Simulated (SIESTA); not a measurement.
**TlI under changes of volume**

One of the cells (36.991 Å³/atom); the others are scaled copies at fixed shape and fractional positions:

```
Tl I
1.0
     4.19800    0.00000    0.00000
     0.00000    4.19800    0.00000
     0.00000    0.00000    4.19800
Tl I
1 1
Cartesian
  0.0000 0.0000 0.0000
  2.0990 2.0990 2.0990
```

- Program: SIESTA 5.4.2
- Functional: PBEsol
- Potentials or basis: PseudoDojo 0.4 standard (PBEsol files)
- Basis: DZP (energy shift 0.003 Ry; two zetas on semicore shells)
- Grid cutoff: 500 Ry
- Energy shift: 0.003 Ry
- k mesh: 6 × 6 × 6
- Occupations: fermi-dirac, width 0.05 eV
- Spin: no spin polarisation

```tsv
volume (Å³/atom)	energy over the lowest point (meV/atom)	pressure (GPa)	gap on the mesh (eV)
34.772	1.76	0.7	1.29
35.511	0.00	0.1	1.38
36.251	?	?	?
36.991	3.58	-0.8	1.52
37.731	8.42	-1.2	1.59
38.471	14.92	-1.6	1.65
39.211	22.87	-1.9	1.71
```

Question: What does the run at 36.251 Å³/atom give?

Answer: Energy over the lowest point 0.71 meV/atom; pressure -0.4 GPa; gap on the mesh 1.45 eV.

Worked out: A Birch-Murnaghan fit of order 3 (a polynomial in V^(-2/3)) to the other rows has its minimum at 35.66 Å³/atom with B0 = V·E''(V) = 25 GPa and B' = 5.3. It gives 0.70 meV/atom at 36.251 Å³/atom, against the run's 0.71, and -dE/dV = -0.4 GPa, against -0.4. A straight line through the other rows of the gap, of slope 3.47 eV per unit of ln V, gives 1.44 eV, against the run's 1.45.

Energies are extrapolated to zero smearing.

Caveats: spin-orbit coupling is left out, which as a rule narrows the gap of such compounds by several tenths of an eV; the basis of atomic orbitals isn't converged, which shifts pressures, moduli and gaps.

A mesh can miss the band edges.

Run times: 7 timed runs behind this (PBEsol single point; inputs of 2 atoms) took 23 to 30 s of wall time each (median 27 s), on one thread of Intel Xeon 6975P-C (Granite Rapids). Launch command of the longest: `siesta TlI.fdf > TlI.out 2>&1`. The hosts were shared with other jobs, which can slow a run.
